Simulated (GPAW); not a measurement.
# LaAs in GPAW: convergence with convergence criteria

Input of the first run (convergence criteria density=0.001 energy=0.01 eigenstates=0.0001); the others differ in this setting and in those tied to it:

The input run.py:

```python
from ase import Atoms
from ase.dft.bandgap import bandgap
from ase.io import write
from ase.units import GPa
from gpaw import GPAW, PW

atoms = Atoms(['La', 'As'],
              cell=[[3.901181, 0.0, 0.0],
                    [0.0, 3.901181, 0.0],
                    [0.0, 0.0, 3.388717]],
              scaled_positions=[[0.0, 0.0, 0.0],
                                [0.5, 0.5, 0.5]],
              pbc=True)

calc = GPAW(mode=PW(800),
            xc='PBE',
            kpts={'size': (5, 5, 6), 'gamma': True},
            occupations={'name': 'fermi-dirac', 'width': 0.05},
            nbands=20,
            convergence={'density': 0.001, 'energy': 0.01, 'eigenstates': 0.0001},
            maxiter=100,
            txt='gpaw.txt')
atoms.calc = calc
energy = atoms.get_potential_energy()
forces = atoms.get_forces()
stress = atoms.get_stress()
calc.write('gs.gpw')
write('result.traj', atoms)
print(f'Energy: {energy:.6f} eV')
print('Forces (eV/A):')
print(forces.round(4))
print('Stress (GPa):', (stress / GPa).round(3))
print('Fermi level:', round(calc.get_fermi_level(), 4), 'eV')
print(f'Gap: {bandgap(calc)[0]:.4f} eV, direct: {bandgap(calc, direct=True)[0]:.4f} eV')
```

Potentials or basis: GPAW PAW data sets (gpaw-data 1.2.1), pw.

The run is started by

```bash
$ OMP_NUM_THREADS=1 python run.py
```

The cell comes from a database or a generator and needn't be the stable form of this composition.

Hardware: 1 thread of Arm Neoverse V1 (shared host).

| convergence criteria | energy less the tightest run, at zero smearing (meV/atom) | SCF cycles | CPU time (s) | peak memory (GiB) |
| --- | --- | --- | --- | --- |
| density=0.001 energy=0.01 eigenstates=0.0001 | 0.00 | 7 | 18 | 0.2 |
| default | 0.00 | 9 | 24 | 0.2 |
| density=1e-05 energy=1e-05 | 0.00 | 10 | 25 | 0.2 |
| density=1e-05 forces=0.0001 | 0.00 | 11 | 27 | 0.2 |
| density=1e-06 energy=1e-06 eigenstates=1e-10 | 0.00 | 11 | 30 | 0.2 |

Against the tightest run, the energy stays within 1 meV/atom from density=0.001 energy=0.01 eigenstates=0.0001 on. The tightest run that finished is the yardstick and may itself not be fully converged.

Caveat, for the tightest run too: one-centre terms of the f shell are cut off. Spin-orbit coupling is left out, which matters for the levels of La.
